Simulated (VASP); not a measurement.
The system is Cu2O (Cuprite).

```
CELL_PARAMETERS angstrom
4.26000 0.00000 0.00000
0.00000 4.26000 0.00000
0.00000 0.00000 4.26000
ATOMIC_POSITIONS crystal
Cu 0.75000 0.25000 0.75000
Cu 0.75000 0.75000 0.25000
Cu 0.25000 0.75000 0.75000
Cu 0.25000 0.25000 0.25000
O 0.50000 0.50000 0.50000
O 0.00000 0.00000 0.00000
```

| Property | Result |
| --- | --- |
| Program | VASP 6.6.1 |
| Task | relaxation of cell and atoms |
| Functional | RPBE |
| Potentials or basis | VASP PAW PBE potentials, release 64 (Cu, O) |
| Cutoff | 600 eV |
| k mesh | 6 × 6 × 6 |
| Occupations | fermi-dirac, width 0.05 eV |
| Spin | no spin polarisation |

At the start: pressure 8.2 GPa; volume 12.88 Å³/atom.

Question: How do energy, volume and symmetry change on relaxing?

Answer: Over 3 steps the energy falls by 23.2 meV/atom and the volume is 13.85 Å³/atom (+7.5 %); space group Pn-3m (No. 224, to 0.05 Å).

Step by step:
```tsv
step	energy change (eV)	largest force (eV/Å)	pressure (GPa)	volume (Å³)
1	0.0000	0.0000	8.24	77.31
2	-0.1276	0.0000	-1.88	84.97
3	-0.1394	0.0000	0.00	83.12
```

Final structure:
```
CELL_PARAMETERS angstrom
4.36421 0.00000 0.00000
0.00000 4.36421 0.00000
0.00000 0.00000 4.36421
ATOMIC_POSITIONS crystal
Cu 0.75000 0.25000 0.75000
Cu 0.75000 0.75000 0.25000
Cu 0.25000 0.75000 0.75000
Cu 0.25000 0.25000 0.25000
O 0.50000 0.50000 0.50000
O 0.00000 0.00000 0.00000
```

Caveat: the PAW data sets were made with another functional, which shifts forces and pressure a little.

Timing: the RPBE cell relaxation behind this (6 atoms in its input) needed 2 min of wall time on one MPI rank of Intel Xeon Platinum 8559C (Emerald Rapids). Launch command: `mpirun -np 1 vasp_std > vasp.out`. The host was shared with other jobs, which can slow a run.
